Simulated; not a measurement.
# Al on a Ga site in InGaAs₂

Computed with DFT PBE, scalar-relativistic, plane waves, PAW. (420 eV cutoff, 3×3×3 k-mesh, Gaussian smearing of 0.10 eV, no spin polarisation)

Host crystal, relaxed:

```
CELL_PARAMETERS angstrom
4.20908 0.00000 0.00000
0.00000 4.20908 0.00000
0.00000 0.00000 5.99974
ATOMIC_POSITIONS crystal
In 0.00000 0.00000 0.50000
Ga 0.50000 0.50000 0.00000
As 0.50000 0.00000 0.76927
As 0.00000 0.50000 0.23073
```

Supercell of 32 atoms, rows in host cell vectors: 0 -2 1; -2 0 -1; 2 0 -1. Atoms relax at the host's cell, keeping the symmetry that the supercell leaves at the site. The cell is small, so energies carry finite-size errors of tenths of an eV. The host is a metal. Atoms are taken from and returned to the elements' standard states.

Defect: Al on a Ga site set at (0.500, 0.500, 0.000) of the host cell. Before relaxation its nearest neighbours are 4 As at 2.52 Å.

| charge | E_f at the valence band top (eV) | moment (μB) | largest move (Å) | atoms near the site |
| --- | --- | --- | --- | --- |
| 0 | -0.28 | 0.00 | 0.01 | 4 As at 2.51 Å |

Run times: 6 of the runs behind this needed 1.9 s to 2.9 min of wall time each (median 29 s), on 1 to 4 threads of Arm Neoverse V2 or Intel Xeon Platinum 8259CL (Skylake/Cascade Lake), where recorded. Some machines were shared, and the program was a development build.
